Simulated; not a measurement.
**Fermi surface of NbB2 (P6/mmm)**

```
CELL_PARAMETERS angstrom
3.09435 0.00000 0.00000
-1.54717 2.67979 0.00000
0.00000 0.00000 3.29266
ATOMIC_POSITIONS crystal
Nb 0.00000 0.00000 0.00000
B 0.33333 0.66667 0.50000
B 0.66667 0.33333 0.50000
```

Computed, not measured; unless marked otherwise by PBEsol, all-electron LAPW, with spin-orbit coupling. k mesh 12×12×10, fine mesh 14×14×10, Fermi-Dirac smearing of 0.100 eV, basis error target 1 meV/atom. The cell was relaxed by PAW under this functional. The structure is one entry of a database and needn't be the stable phase.

Levels and slopes are solved on a 14×14×10 mesh, and each state is taken as quadratic over its cell.

Question: What is the density of states at the Fermi level, and which bare Sommerfeld coefficient follows?

Answer: N(E_F) = 0.333 states/eV/atom (both spins), so γ = (π²/3) k_B² N(E_F) = 0.785 mJ/(mol-atom K²) without electron-phonon or spin-fluctuation enhancement.

Question: What Drude plasma energy and σ/τ do the band velocities give?

Answer: (ħω_p,α)² = (e²/ε₀VN_k) Σ_nkσ (∂E/∂k_α)² δ(E − E_F) gives ħω_p = (7.69, 7.69, 8.83) eV along x, y, z, and σ/τ = ε₀ω_p² = 12.1×10²⁰ Ω⁻¹m⁻¹s⁻¹ along x. Weighted by the density of states, the mean Fermi speed is 0.777×10⁶ m/s; the surface has an area of 23.2 Å⁻² for each spin direction.

Question: Which bands cross the Fermi level, and what do they carry?

Answer: 

```json
{"band": "1", "filled part": "0.44", "N (states/eV/cell)": "0.317", "speed (10⁶ m/s)": "0.902", "5th to 95th percentile": "0.52 to 1.14", "area (Å⁻²)": "17.1", "filling": "partly filled"}
{"band": "2", "filled part": "0.44", "N (states/eV/cell)": "0.317", "speed (10⁶ m/s)": "0.902", "5th to 95th percentile": "0.52 to 1.14", "area (Å⁻²)": "17.1", "filling": "partly filled"}
{"band": "3", "filled part": "0.05", "N (states/eV/cell)": "0.17", "speed (10⁶ m/s)": "0.522", "5th to 95th percentile": "0.21 to 0.96", "area (Å⁻²)": "5.3", "filling": "nearly empty"}
{"band": "4", "filled part": "0.05", "N (states/eV/cell)": "0.17", "speed (10⁶ m/s)": "0.522", "5th to 95th percentile": "0.21 to 0.96", "area (Å⁻²)": "5.3", "filling": "nearly empty"}
{"band": "5", "filled part": "0.01", "N (states/eV/cell)": "0.0119", "speed (10⁶ m/s)": "1.12", "5th to 95th percentile": "0.53 to 1.46", "area (Å⁻²)": "0.796", "filling": "nearly empty"}
{"band": "6", "filled part": "0.01", "N (states/eV/cell)": "0.0119", "speed (10⁶ m/s)": "1.12", "5th to 95th percentile": "0.53 to 1.46", "area (Å⁻²)": "0.796", "filling": "nearly empty"}
```

Question: Map the plane k₃ = 0 of the mesh: how many bands lie under the Fermi level at each point, counted from the least on the plane?

Answer: k₁ runs to the right and k₂ upwards, each from −½ to ½ with 0 in the middle (the axes needn't be at right angles):
```
20224220222422
22002200222222
42000000024424
44200000024422
22200000002222
22000000000022
00000000000000
22200000000002
22222000000022
42244200000024
44244200000002
22222220022002
22242220224220
02244220224422
```

Question: What does PAW give for the same cell?

Answer: N(E_F) = 0.333 states/eV/atom and ħω_p,x = 7.69 eV.

Question: And without spin-orbit coupling?

Answer: N(E_F) = 0.344 states/eV/atom and ħω_p,x = 7.90 eV, on a 16×16×14 mesh.

Known limits: these sums move with the mesh, by several per cent and more for small sheets; the frozen-core PAW files of the compared runs were fitted under PBE, their cores solved anew for this functional.

Wall time of the runs with 3 atoms in the input: PBEsol band structure, 2 min; PBEsol band structure with spin-orbit coupling (2 runs), 37 s to 4.1 min each. They ran on 2 threads of Intel Xeon at 2.5 GHz (Skylake/Cascade Lake). Launch command: `dft run input.yaml --threads 2 --pin off --max-ram 6144MiB --backend cpu --events-out ev --progress --plain --runs-dir out`. Each time covers all that its run computed. The hosts were shared, and the program was a development build.
